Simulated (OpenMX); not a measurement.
# CdO in OpenMX: the effect of dispersion

The system is CdO.

```
CELL_PARAMETERS angstrom
3.64389 0.00000 0.00000
-1.82195 3.15571 0.00000
0.00000 0.00000 5.72849
ATOMIC_POSITIONS crystal
Cd 0.33333 0.66667 0.99866
Cd 0.66667 0.33333 0.49866
O 0.33333 0.66667 0.38624
O 0.66667 0.33333 0.88624
```

Measurements of this composition are mostly on another form, of space group No. 225.

Alike in all runs:

```yaml
Program: OpenMX 3.8.5
Task: single point
Functional: PBE
Potentials_or_basis: OpenMX 2013 PBE set, Cd7.0-s3p2d2, O6.0-s2p2d1, grid cutoff 500 Ry
k_mesh: 7 × 7 × 5
Occupations: fermi-dirac, width 0.05 eV
Spin: no spin polarisation
```

```tsv
dispersion	pressure (GPa)
none	3.4
D3	?
D3(BJ)	1.1
D4	0.9
```

Task: What does the run with dispersion D3 give?

Result: Pressure 2.4 GPa.

Caveats: the basis of atomic orbitals isn't converged, which shifts pressures, moduli and gaps; pairwise dispersion overbinds metals, which lowers pressure and volume (some runs).

Wall time of the runs with 4 atoms in the input: PBE+D3(BJ) single point, 2 min; PBE single point, 2 min; PBE+D3 single point, 2 min; PBE+D4 single point, 2 min. They ran on one thread of Arm Neoverse V2. This isn't a like-for-like benchmark. The hosts were shared with other jobs, which can slow a run.
